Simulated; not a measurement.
TiClO: experiment and calculation

**Experimental background.**

“Mott-Hubbard gap closure and structural phase transition in the oxyhalides TiOBr and TiOCl under pressure”, 2008, arxiv:0806.2396 reports, for a powder of TiClO at 300 K: bulk modulus 31 ± 0.9 GPa.

The results are compared with them further down.

Level of theory: DFT PBEsol, scalar-relativistic, plane waves, PAW.

Plane waves to 420 eV, a k mesh through Γ of 12×10×6 on the computed 6-atom cell and Gaussian smearing (0.10 eV); no spin polarisation.

Relaxed structure, symmetry kept:

```
CELL_PARAMETERS angstrom
3.21545 0.00000 0.00000
0.00000 3.97488 0.00000
0.00000 0.00000 7.95601
ATOMIC_POSITIONS crystal
Ti 0.00000 0.50000 0.08517
Ti 0.50000 0.00000 0.91483
Cl 0.50000 0.50000 0.30852
Cl 0.00000 0.00000 0.69148
O 0.50000 0.50000 0.92401
O 0.00000 0.00000 0.07599
```

```json
{
 "Space group": "Pmmn (No. 59)",
 "Volume per atom": "16.95 Å³",
 "Formation energy from the elements' standard states (uncorrected)": "-2.428 eV/atom",
 "Kohn–Sham band gap": "none (metal)",
 "Density of states at the Fermi level": "3.82 states/eV per cell",
 "Löwdin character within 0.5 eV of the Fermi level": "Ti 3d 84 %, O 2p 9 %",
 "Bader charges (e)": "Ti (2 in the cell) 1.85, Cl (2 in the cell) -0.58, O (2 in the cell) -1.27"
}
```

Each cell of TiClO holds layers, and where no dispersion correction was added their binding is poorly described. Spin polarisation was left out, and a magnetic state may lie lower.

A ferromagnetic start lost its moments in a first run, so spin was left out; other magnetic orders weren't tried.

A measured bulk modulus of TiClO is 31 GPa (300 K; powder; the paper above); the calculated 5 GPa misses it by -83.5 %. So large a miss may mean another phase, state or a wrong row. The calculation is for 0 K without zero-point motion. The calculated magnetic order may not be the real one, and cell, gap and energy hang on it, so these differences aren't the functional's alone. Lattice constants aren't compared, since papers order the axes of such cells in different ways.

Cost: 6 runs of about 16 core-minutes in all, on Intel Xeon Platinum 8488C (Sapphire Rapids) (shared hosts).